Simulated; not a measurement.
ZnH₂SO₅: ³³S NMR of the central transition

Cell: a computed structure from the Materials Project (it need not be an observed phase), atoms as given.

```cif
data_ZnH2SO5
_symmetry_space_group_name_H-M 'C2/c'
_symmetry_Int_Tables_number 15
_cell_length_a 6.9024
_cell_length_b 7.7771
_cell_length_c 7.6221
_cell_angle_alpha 90.000
_cell_angle_beta 115.335
_cell_angle_gamma 90.000
loop_
_atom_site_label
_atom_site_type_symbol
_atom_site_symmetry_multiplicity
_atom_site_Wyckoff_symbol
_atom_site_fract_x
_atom_site_fract_y
_atom_site_fract_z
Zn Zn 4 d 0.2500 0.2500 0.5000
H H 8 f 0.4123 0.0417 0.7960
S S 4 e 0.5000 0.5944 0.7500
O9 O 8 f 0.4780 0.7044 0.8991
O13 O 8 f 0.8048 0.9828 0.6584
O17 O 4 e 0.5000 0.1158 0.7500
```

One atom of each set is listed; the run and its k-mesh use a cell of 18 atoms with edges of 5.20, 5.20, 7.62 Å.

Method: Kohn–Sham DFT, r2SCAN, plane waves and PAW, scalar-relativistic, 500 eV cutoff, Γ-centred 5×5×4 k-points, Fermi–Dirac smearing 0.02 eV.

³³S has I = 3/2 and Q = -69.40 mb (Pyykkö 2018); at 35.2 T its Larmor frequency is ν₀ = 115.2 MHz. Only the quadrupole interaction is simulated: positions count from each site's isotropic chemical shift, and J coupling is left out, as are shift anisotropy and dipolar coupling, which fast spinning averages.

**Question.** Simulate the second-order pattern (fast magic-angle spinning, Gaussian broadening 0.09 kHz) of site S (4 O at 1.48–1.50 Å).

**Answer.** The calculation gives C_Q = 1.60 MHz and η = 0.85, so ν_Q = 0.799 MHz and the centre of gravity lies at -5.97 ppm (-0.687 kHz).

| offset (kHz) | height |
| --- | --- |
| -1.642 | 0 |
| -1.598 | 1 |
| -1.553 | 4 |
| -1.509 | 8 |
| -1.464 | 12 |
| -1.419 | 17 |
| -1.375 | 20 |
| -1.330 | 21 |
| -1.286 | 22 |
| -1.241 | 23 |
| -1.197 | 24 |
| -1.152 | 25 |
| -1.107 | 26 |
| -1.063 | 27 |
| -1.018 | 29 |
| -0.974 | 31 |
| -0.929 | 36 |
| -0.885 | 52 |
| -0.840 | 80 |
| -0.795 | 100 |
| -0.751 | 100 |
| -0.706 | 97 |
| -0.662 | 91 |
| -0.617 | 77 |
| -0.573 | 64 |
| -0.528 | 57 |
| -0.483 | 51 |
| -0.439 | 47 |
| -0.394 | 44 |
| -0.350 | 41 |
| -0.305 | 39 |
| -0.261 | 37 |
| -0.216 | 35 |
| -0.171 | 34 |
| -0.127 | 32 |
| -0.082 | 30 |
| -0.038 | 24 |
| 0.007 | 12 |
| 0.051 | 2 |
| 0.096 | 0 |

At this cell the principal stresses reach 5 GPa in size with r2SCAN, which can matter for small gradients. The largest force is 0.5 eV/Å, so the atoms aren't at the calculated equilibrium and relaxing them would move these values.

The run behind this (18 atoms in its input) took 77 s on one thread of Arm Neoverse V1. The command was `dft run input.yaml --threads 1 --pin off --max-ram 2560MiB --backend cpu --events-out ev --progress --plain --runs-dir out`. The host was shared, and the program was a development build.
